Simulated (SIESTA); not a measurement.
A run of SIESTA 5.4.2 is set up as follows.

The input Cu.fdf:

```
SystemName                      Cu
SystemLabel                     Cu
NumberOfSpecies                 1
NumberOfAtoms                   2
%block ChemicalSpeciesLabel
  1  29 Cu
%endblock ChemicalSpeciesLabel

LatticeConstant                 1.0 Ang
%block LatticeVectors
     2.5340966698     0.0000000000     0.0000000000
    -1.2670483349     2.1945920917     0.0000000000
     0.0000000000     0.0000000000     4.1125710000
%endblock LatticeVectors
AtomicCoordinatesFormat         Fractional
%block AtomicCoordinatesAndAtomicSpecies
     0.6666666667     0.3333333333     0.7500000000  1  Cu
     0.3333333333     0.6666666667     0.2500000000  1  Cu
%endblock AtomicCoordinatesAndAtomicSpecies

%block kgrid.MonkhorstPack
   12   0   0  0.0
    0  12   0  0.0
    0   0   7  0.0
%endblock kgrid.MonkhorstPack
XC.Functional                   GGA
XC.Authors                      PBEsol
PAO.BasisSize                   SZ
PAO.EnergyShift                 0.003 Ry
Mesh.Cutoff                     800 Ry
OccupationFunction              FD
ElectronicTemperature           0.05 eV
MaxSCFIterations                120
SCF.MustConverge                false
SCF.Mixer.Method                Pulay
SCF.Mixer.Weight                0.25
SCF.Mixer.History               8
SCF.DM.Tolerance                5.0e-05
SCF.H.Tolerance                 1.0e-03 eV
WriteForces                     true
Charge.Mulliken                 end
BandLinesScale                  ReciprocalLatticeVectors
%block BandLines
    1    0.000000   0.000000   0.000000  \Gamma
   11    0.500000   0.000000   0.000000  M
    7    0.333333   0.333333   0.000000  K
   13    0.000000   0.000000   0.000000  \Gamma
    6    0.000000   0.000000   0.500000  A
   11    0.500000   0.000000   0.500000  L
    7    0.333333   0.333333   0.500000  H
   13    0.000000   0.000000   0.500000  A
    1    0.500000   0.000000   0.500000  L
    6    0.500000   0.000000   0.000000  M
    1    0.333333   0.333333   0.000000  K
    6    0.333333   0.333333   0.500000  H
%endblock BandLines
```

Potentials or basis: PseudoDojo 0.4 standard (PBEsol files), SZ (energy shift 0.003 Ry).

The run is started by

```sh
$ siesta Cu.fdf > Cu.out 2>&1
```

Question: Predict the pressure.

Answer: 39.6 GPa.

Question: Predict the band gap on the k mesh.

Answer: None (metal or under the smearing width).

Stress tensor (GPa, compression positive):
```
40.62 -0.01  0.00
-0.01 40.62  0.00
 0.00  0.00 37.51
```

Caveat: the basis has no polarisation orbitals; the pressure on the cell as given is tens of GPa; short orbitals over semicore shells can move pressures by several GPa; the basis of atomic orbitals isn't converged, which shifts pressures, moduli and gaps.

The PBEsol band structure behind this (2 atoms in its input) needed 7.9 s of wall time on one thread of Arm Neoverse V2. The host was shared, so the time is rough.
